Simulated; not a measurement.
**SrThF6 (P-6m2): how the settings move a calculation**

Aim: see which settings change the result for SrThF6 (P-6m2), by how much, and at what cost.

Computed with an electronic-structure code (reference: DFT PBE, scalar-relativistic, plane waves, PAW, unless a step's input says otherwise).

6 further runs of the same task are left out: 6 set aside as unsound or not needed.

### 1 The system as given

It takes space group P-6m2 (No. 187, hexagonal). The conventional cell has a = 4.187 Å, b = 4.187 Å, c = 7.525 Å, α = 90.00°, β = 90.00°, γ = 120.00°. Around F (site symmetry -6m2) lie 3 Sr at 2.42 Å. F (site symmetry -6m2) has 3 Th at 2.42 Å as nearest neighbours. F (site symmetry 3m) has 7 F at 2.32 to 2.68 Å and 1 Sr at 2.60 Å and 3 Th at 2.68 Å as nearest neighbours. F (site symmetry 3m) is surrounded by 1 Th at 2.20 Å. Around Sr (site symmetry -6m2) lie 5 F at 2.42 to 2.60 Å. Th (site symmetry -6m2) has 5 F at 2.20 to 2.42 Å as nearest neighbours.

Structure file:

```
F Sr Th
1.0
     4.18672    0.00000    0.00000
    -2.09336    3.62580    0.00000
     0.00000    0.00000    7.52544
F Sr Th
6 1 1
Direct
  0.00000 0.00000 0.00000
  0.00000 0.00000 0.50000
  0.66667 0.33333 0.34568
  0.33333 0.66667 0.79281
  0.33333 0.66667 0.20719
  0.66667 0.33333 0.65432
  0.66667 0.33333 0.00000
  0.33333 0.66667 0.50000
```

### 2 Baseline

input.yaml

```yaml
crystal:
  lattice:
    - [4.1867189187, 0.0, 0.0]
    - [-2.0933594594, 3.6258049421, 0.0]
    - [0.0, 0.0, 7.5254367868]
  atoms:
    - { symbol: F, position: [0.0, 0.0, 0.0] }
    - { symbol: F, position: [0.0, 0.0, 0.5] }
    - { symbol: F, position: [0.6666666667, 0.3333333333, 0.3456778271] }
    - { symbol: F, position: [0.3333333333, 0.6666666667, 0.7928070581] }
    - { symbol: F, position: [0.3333333333, 0.6666666667, 0.2071929419] }
    - { symbol: F, position: [0.6666666667, 0.3333333333, 0.6543221729] }
    - { symbol: Sr, position: [0.6666666667, 0.3333333333, 0.0] }
    - { symbol: Th, position: [0.3333333333, 0.6666666667, 0.5] }
basis:
  ecutwfc: 420
  ecutrho_ratio: 4
kpoints:
  mp_grid: { grid: [6, 6, 4] }
hamiltonian:
  xc: pbe
scf:
  occupations: { method: gaussian, width: 0.05 }
output:
  forces: true
  stress: true
  eigenvalues: true
relax:
  f_tol: 0.01
  max_steps: 40
  cell: { stress_tol: 0.1, fix: [volume] }
```

Started as:

```console
> dft run input.yaml --threads 8 --pin off --max-ram 12288MiB --backend cpu --events-out ev --progress --plain --runs-dir out
```

The main lines of its log:

```text
[...]
Basis set: ecut = 420 eV, 2215 PW (Γ), exchange–correlation on 60×60×108 points (8 copies of the dense FFT grid, shifted against one another)
[...]
k-points: 21 of 144 (time reversal used)
[...]
SCF iter   1: F=—  HF=-21643.297996 eV  |F-HF|=—  |Δ(HF+E_count)|=         —  Δρ=4.48e-3  dr2=2.41e-2  ethr=1.77e-3  ⟨swp⟩=8.4  Hψ=3834  notcnv=0
preconditioner: auto → Resta (q_TF=auto, 2.477 Å⁻¹)  ε∞=4.8  [insulator: Δε(μ)=5.208 eV  Ē_g=13.886 eV  σ=0.050 eV  W_gap=1.00  n_scr=34 (ndim 8)  ℏωp=26.9 eV  f_vac=0.066  D(μ)=0.00/eV (n_scr^D=0)  ε∞_Penn≈4.8]
SCF iter   2: F=—  HF=-21643.296278 eV  |F-HF|=—  |Δ(HF+E_count)|=   1.72e-3  Δρ=2.10e-3  dr2=2.63e-3  ethr=3.76e-5  ⟨swp⟩=2.0  Hψ=1721  notcnv=0  defer=17
[...]
relax step   1: F+E_penalty+E_count = -21643.29612059 eV  Δ(F+E_penalty+E_count) = +0.000e0 eV  max|allowed force component| = 2.153e-2 eV/Å  Δτ_max = 0.0000 Å  P = +0.069 GPa  Ω = 114.238 Å³  fix = [volume]  reactions: volume +0.069 GPa  (8 SCF iters, dr2 thr
[...]
relax step   2: F+E_penalty+E_count = -21643.29612591 eV  Δ(F+E_penalty+E_count) = -5.314e-6 eV  max|allowed force component| = 1.802e-2 eV/Å  Δτ_max = 0.0032 Å  P = -0.032 GPa  Ω = 114.238 Å³  energy of the carried Pulay correction = +1.474e-15 eV  fix = [vol
[...]
relax step   3: F+E_penalty+E_count = -21643.29615550 eV  Δ(F+E_penalty+E_count) = -2.959e-5 eV  max|allowed force component| = 3.086e-4 eV/Å  Δτ_max = 0.0015 Å  P = +0.016 GPa  Ω = 114.238 Å³  energy of the carried Pulay correction = +1.474e-16 eV  fix = [vol
[...]
SCF iter   5: F=—  HF=-21643.296187 eV  |F-HF|=—  |Δ(HF+E_count)|=   1.74e-9  Δρ=7.71e-7  dr2=3.81e-10  ethr=2.78e-12  ⟨swp⟩=2.0  Hψ=1491  notcnv=0
SCF iter   6: F=-21643.296187 eV  HF=-21643.296187 eV  |F-HF|=9.82e-11  |Δ(HF+E_count)|=  2.00e-10  Δρ=5.72e-7  dr2=1.52e-10  ethr=1.00e-12  ⟨swp⟩=6.1  Hψ=3551  notcnv=0
[...]
relax step   4: F+E_penalty+E_count = -21643.29618704 eV  Δ(F+E_penalty+E_count) = -3.154e-5 eV  max|allowed force component| = 3.691e-4 eV/Å  Δτ_max = 0.0000 Å  P = +0.016 GPa  Ω = 114.238 Å³  fix = [volume]  reactions: volume +0.016 GPa  stress off target by
[...]
SCF converged after 6 iterations
Free energy (F): -21643.296187 eV
[...]
E sigma→0 (E₀):  -21643.296187 eV
Fermi energy:    8.119243 eV
[...]
  P = ⅓ Tr σ = 0.0159 GPa (0.159 kbar)
[...]
--- Relaxed structure (3 steps of the walk, 3 accepted, 1 SCFs on fresh bases) ---
[...]
```

It took 4.8 s on 8 threads of Arm Neoverse V2, shared host; peak memory 0.57 GiB.

### 3 Variant: xc rpbe, hubbard.sites [{species: Th, l: f, u_eff: 4.0}], hubbard.double_counting fll, occupations.method fermi_dirac, occupations.width 0.005

input.yaml

```yaml
crystal:
  lattice:
    - [4.187194570961, 2.887087612668e-11, -8.800335081124e-21]
    - [-2.093597285505, 3.626216869026, 4.400167540615e-21]
    - [-1.581820194803e-20, 3.235919080057e-34, 7.523727151556]
  atoms:
    - { symbol: F, position: [2.766996024134e-34, -2.931411383229e-33, 7.203583015854e-21] }
    - { symbol: F, position: [-2.595491526616e-34, 1.884557789974e-33, 0.5] }
    - { symbol: F, position: [0.6666666666667, 0.3333333333333, 0.3456161021349] }
    - { symbol: F, position: [0.3333333333333, 0.6666666666667, 0.7930330999936] }
    - { symbol: F, position: [0.3333333333333, 0.6666666666667, 0.2069669000064] }
    - { symbol: F, position: [0.6666666666667, 0.3333333333333, 0.6543838978651] }
    - { symbol: Sr, position: [0.6666666666667, 0.3333333333333, 7.203583015854e-21] }
    - { symbol: Th, position: [0.3333333333333, 0.6666666666667, 0.5] }
basis:
  ecutwfc: 420
  ecutrho_ratio: 4
kpoints:
  mp_grid: { grid: [6, 6, 4] }
hamiltonian:
  xc: rpbe
  hubbard: { sites: [{ species: Th, l: f, u_eff: 4.0 }], double_counting: fll }
scf:
  occupations: { method: fermi_dirac, width: 0.005 }
output:
  forces: true
  stress: true
  write_density: true
  write_potential: true
  elf: true
  volumetric_format: npy
```

Started as:

```console
> dft run input.yaml --threads 8 --pin off --max-ram 12288MiB --backend cpu --events-out ev --progress --plain --runs-dir out
```

Log, shortened:

```text
Warning: RAYON_NUM_THREADS=8 ignored (pool sized by the plan → 8); use --threads N
F: projections on atomic orbitals take those of the free atom [He] 2s2 2p5, of charge +0.00 (hamiltonian.pseudopotentials.projection_atoms); the dataset's partial waves leave at most 1.6e-8 of an orbital's norm unspanned inside its sphere
Sr: projections on atomic orbitals take those of the free atom [Ar 3d10] 4s2 4p6 5s2, of charge +0.00 (hamiltonian.pseudopotentials.projection_atoms); the dataset's partial waves leave at most 2.8e-6 of an orbital's norm unspanned inside its sphere
Th: projections on atomic orbitals take those of the free atom [Xe 4f14 5d10] 5f0 6s2 6p6 6d2 7s2, of charge +0.00 (hamiltonian.pseudopotentials.projection_atoms); the dataset's partial waves leave at most 9.8e-5 of an orbital's norm unspanned inside its sphere
[...]
Pseudopotentials: kind: paw
Pseudopotential: F, paw, valence charge 7, recommended cutoff 420 eV (normal), F.paw
Pseudopotential: Sr, paw, valence charge 10, recommended cutoff 420 eV (normal), Sr.paw
Pseudopotential: Th, paw, valence charge 12, recommended cutoff 420 eV (normal), Th.paw
Functional definition: RPBE
[...]
Crystal: 8 atoms, lattice volume = 114.238 Å³
Basis set: ecut = 420 eV, 2215 PW (Γ), exchange–correlation on 60×60×108 points (8 copies of the dense FFT grid, shifted against one another)
Bands: 40, of which v1, the nominal top of the filled ones, is band 32 counted from 1 (31 counted from 0)
Symmetry: 12 space group operations
Space group: P-6m2 (ITA 187), of the structure as read, at distance tolerance 4.9e-5 Å
k-points: 21 of 144 (time reversal used)
[...]
SCF iter   1: F=—  HF=-21682.133472 eV  |F-HF|=—  |Δ(HF+E_count)|=         —  Δρ=9.03e-2  dr2=9.45e0  ethr=3.10e-3  ⟨swp⟩=11.5  Hψ=4724  notcnv=0
[...]
SCF iter  11: F=-21679.234600 eV  HF=-21679.234600 eV  |F-HF|=2.08e-8  |Δ(HF+E_count)|=   4.00e-7  Δρ=9.31e-6  dr2=6.27e-8  ethr=1.56e-10  ⟨swp⟩=18.4  Hψ=7464  notcnv=0
[...]
SCF converged after 11 iterations
Free energy (F): -21679.234600 eV
[...]
E sigma→0 (E₀):  -21679.234600 eV
Fermi energy:    9.028831 eV
[...]
--- Forces (eV/Å), atoms counted from 1 ---
  atom   1  F     -0.00000000     0.00000000     0.00000000
  atom   2  F      0.00000000    -0.00000000    -0.00000000
  atom   3  F     -0.00000000     0.00000000    -0.07633552
  atom   4  F     -0.00000000    -0.00000000     0.39123268
  atom   5  F      0.00000000     0.00000000    -0.39123268
  atom   6  F     -0.00000000     0.00000000     0.07633552
  atom   7  Sr     0.00000000    -0.00000000    -0.00000000
  atom   8  Th    -0.00000000     0.00000000     0.00000000
[...]
--- Stress (GPa, compression-positive) ---
        5.113757       0.000000      -0.000000
        0.000000       5.113757      -0.000000
       -0.000000      -0.000000       6.284276
  P = ⅓ Tr σ = 5.5039 GPa (55.039 kbar)
--- Band table (eV; the first three rows and the last of 21) ---
[...]
Occupation matrices written to <dir>
```

It took 2.4 s on 8 threads of Arm Neoverse V2, shared host; peak memory 0.59 GiB.

Total energies don't compare across a change of functional; the pressure goes from 0.0 to 5.5 GPa, the gap on the mesh goes from 5.23 to 6.43 eV and the largest force goes from 0.00 to 0.39 eV/Å. The Hubbard U and smearing changed too.

### 4 Variant: xc_grid 3

input.yaml

```yaml
crystal:
  lattice:
    - [4.187194570961, 2.887087612668e-11, -8.800335081124e-21]
    - [-2.093597285505, 3.626216869026, 4.400167540615e-21]
    - [-1.581820194803e-20, 3.235919080057e-34, 7.523727151556]
  atoms:
    - { symbol: F, position: [2.766996024134e-34, -2.931411383229e-33, 7.203583015854e-21] }
    - { symbol: F, position: [-2.595491526616e-34, 1.884557789974e-33, 0.5] }
    - { symbol: F, position: [0.6666666666667, 0.3333333333333, 0.3456161021349] }
    - { symbol: F, position: [0.3333333333333, 0.6666666666667, 0.7930330999936] }
    - { symbol: F, position: [0.3333333333333, 0.6666666666667, 0.2069669000064] }
    - { symbol: F, position: [0.6666666666667, 0.3333333333333, 0.6543838978651] }
    - { symbol: Sr, position: [0.6666666666667, 0.3333333333333, 7.203583015854e-21] }
    - { symbol: Th, position: [0.3333333333333, 0.6666666666667, 0.5] }
basis:
  ecutwfc: 420
  ecutrho_ratio: 4
  xc_grid: 3
kpoints:
  mp_grid: { grid: [6, 6, 4] }
hamiltonian:
  xc: pbe
scf:
  occupations: { method: gaussian, width: 0.05 }
output:
  forces: true
  stress: true
```

Started as:

```console
> dft run input.yaml --threads 8 --pin off --max-ram 12288MiB --backend cpu --events-out ev --progress --plain --runs-dir out
```

Log, shortened:

```text
Warning: RAYON_NUM_THREADS=8 ignored (pool sized by the plan → 8); use --threads N
[...]
Pseudopotentials: kind: paw
Pseudopotential: F, paw, valence charge 7, recommended cutoff 420 eV (normal), F.paw
Pseudopotential: Sr, paw, valence charge 10, recommended cutoff 420 eV (normal), Sr.paw
Pseudopotential: Th, paw, valence charge 12, recommended cutoff 420 eV (normal), Th.paw
Functional definition: PBE
[...]
Crystal: 8 atoms, lattice volume = 114.238 Å³
Basis set: ecut = 420 eV, 2215 PW (Γ), exchange–correlation on 90×90×162 points (27 copies of the dense FFT grid, shifted against one another)
Bands: 40, of which v1, the nominal top of the filled ones, is band 32 counted from 1 (31 counted from 0)
Symmetry: 12 space group operations
Space group: P-6m2 (ITA 187), of the structure as read, at distance tolerance 4.9e-5 Å
k-points: 21 of 144 (time reversal used)
[...]
SCF iter   8: F=-21643.296263 eV  HF=-21643.296263 eV  |F-HF|=5.73e-8  |Δ(HF+E_count)|=   1.96e-8  Δρ=9.60e-6  dr2=7.19e-8  ethr=1.56e-10  ⟨swp⟩=5.0  Hψ=3213  notcnv=0
[...]
SCF converged after 8 iterations
Free energy (F): -21643.296263 eV
[...]
E sigma→0 (E₀):  -21643.296263 eV
Fermi energy:    8.119345 eV
[...]
--- Forces (eV/Å), atoms counted from 1 ---
  atom   1  F     -0.00000000     0.00000000     0.00000000
  atom   2  F      0.00000000    -0.00000000    -0.00000000
  atom   3  F     -0.00000000     0.00000000    -0.00003557
  atom   4  F      0.00000000    -0.00000000     0.00027659
  atom   5  F      0.00000000    -0.00000000    -0.00027659
  atom   6  F      0.00000000     0.00000000     0.00003557
  atom   7  Sr     0.00000000    -0.00000000    -0.00000000
  atom   8  Th    -0.00000000     0.00000000     0.00000000
[...]
--- Stress (GPa, compression-positive) ---
        0.008582       0.000000      -0.000000
        0.000000       0.008582       0.000000
       -0.000000       0.000000       0.030619
  P = ⅓ Tr σ = 0.0159 GPa (0.159 kbar)
```

Wall time 1.2 s (8 threads of Arm Neoverse V2, shared host); peak memory 0.54 GiB.

Changing the numerical grids hardly moves the energy: 0.0 meV/atom.

### 5 Variant: mp_grid.grid [4, 4, 3], scf.algorithm density_mixing

input.yaml

```yaml
crystal:
  lattice:
    - [4.187194570961, 2.887087612668e-11, -8.800335081124e-21]
    - [-2.093597285505, 3.626216869026, 4.400167540615e-21]
    - [-1.581820194803e-20, 3.235919080057e-34, 7.523727151556]
  atoms:
    - { symbol: F, position: [2.766996024134e-34, -2.931411383229e-33, 7.203583015854e-21] }
    - { symbol: F, position: [-2.595491526616e-34, 1.884557789974e-33, 0.5] }
    - { symbol: F, position: [0.6666666666667, 0.3333333333333, 0.3456161021349] }
    - { symbol: F, position: [0.3333333333333, 0.6666666666667, 0.7930330999936] }
    - { symbol: F, position: [0.3333333333333, 0.6666666666667, 0.2069669000064] }
    - { symbol: F, position: [0.6666666666667, 0.3333333333333, 0.6543838978651] }
    - { symbol: Sr, position: [0.6666666666667, 0.3333333333333, 7.203583015854e-21] }
    - { symbol: Th, position: [0.3333333333333, 0.6666666666667, 0.5] }
basis:
  ecutwfc: 420
  ecutrho_ratio: 4
kpoints:
  mp_grid: { grid: [4, 4, 3] }
hamiltonian:
  xc: pbe
scf:
  occupations: { method: gaussian, width: 0.05 }
  algorithm: density_mixing
output:
  forces: true
  stress: true
```

Started as:

```console
> dft run input.yaml --threads 8 --pin off --max-ram 12288MiB --backend cpu --events-out ev --progress --plain --runs-dir out
```

Log, shortened:

```text
Warning: RAYON_NUM_THREADS=8 ignored (pool sized by the plan → 8); use --threads N
[...]
Pseudopotentials: kind: paw
Pseudopotential: F, paw, valence charge 7, recommended cutoff 420 eV (normal), F.paw
Pseudopotential: Sr, paw, valence charge 10, recommended cutoff 420 eV (normal), Sr.paw
Pseudopotential: Th, paw, valence charge 12, recommended cutoff 420 eV (normal), Th.paw
Functional definition: PBE
[...]
Crystal: 8 atoms, lattice volume = 114.238 Å³
Basis set: ecut = 420 eV, 2215 PW (Γ), exchange–correlation on 60×60×108 points (8 copies of the dense FFT grid, shifted against one another)
Bands: 40, of which v1, the nominal top of the filled ones, is band 32 counted from 1 (31 counted from 0)
Symmetry: 12 space group operations
Space group: P-6m2 (ITA 187), of the structure as read, at distance tolerance 4.9e-5 Å
k-points: 8 of 48 (time reversal used)
[...]
SCF iter   8: F=-21643.295852 eV  HF=-21643.295852 eV  |F-HF|=3.94e-8  |Δ(HF+E_count)|=   2.15e-8  Δρ=8.42e-6  dr2=6.03e-8  ethr=1.78e-10  ⟨swp⟩=5.0  Hψ=1227  notcnv=0
[...]
SCF converged after 8 iterations
Free energy (F): -21643.295852 eV
[...]
E sigma→0 (E₀):  -21643.295852 eV
Fermi energy:    8.135848 eV
[...]
--- Forces (eV/Å), atoms counted from 1 ---
  atom   1  F     -0.00000000     0.00000000     0.00000000
  atom   2  F      0.00000000    -0.00000000    -0.00000000
  atom   3  F     -0.00000000     0.00000000    -0.00022526
  atom   4  F      0.00000000    -0.00000000     0.00007994
  atom   5  F      0.00000000    -0.00000000    -0.00007994
  atom   6  F     -0.00000000     0.00000000     0.00022526
  atom   7  Sr     0.00000000    -0.00000000    -0.00000000
  atom   8  Th    -0.00000000     0.00000000     0.00000000
[...]
--- Stress (GPa, compression-positive) ---
        0.005315       0.000000      -0.000000
        0.000000       0.005315       0.000000
       -0.000000       0.000000       0.031841
  P = ⅓ Tr σ = 0.0142 GPa (0.142 kbar)
```

It took 0.61 s on 8 threads of Arm Neoverse V2, shared host; peak memory 0.45 GiB.

Changing the k-point mesh and solver moves the energy by 0.0 meV/atom, and the gap on the mesh goes from 5.23 to 5.30 eV. Sampling errors of the energy have no fixed sign. A gap read on a mesh depends on which points the mesh holds, and a coarse mesh shifts the density too.

### 6 Side by side

```
                                                                                                                                              run     ending   energy change  pressure (GPa)  gap (eV)  force (eV/Å)  cycles    time
                                                                                                                                        reference  converged               0             0.0      5.23          0.00       -   4.8 s
1: xc rpbe, hubbard.sites [{species: Th, l: f, u_eff: 4.0}], hubbard.double_counting fll, occupations.method fermi_dirac, occupations.width 0.005  converged  not comparable             5.5      6.43          0.39      11   2.4 s
                                                                                                                                     2: xc_grid 3  converged    0.0 meV/atom             0.0      5.23          0.00       8   1.2 s
                                                                                          3: mp_grid.grid [4, 4, 3], scf.algorithm density_mixing  converged    0.0 meV/atom             0.0      5.30          0.00       8  0.61 s
```

Times don't compare one to one where runs were asked for different outputs or read a saved state (see the inputs); cycles may leave out searches for a lower state.

Of the converged runs whose energies compare with the reference's, none moves it noticeably. A changed U is a change of model: its shifts are not errors of convergence. The gap of the reference lacks spin-orbit coupling, though the cell holds Th.
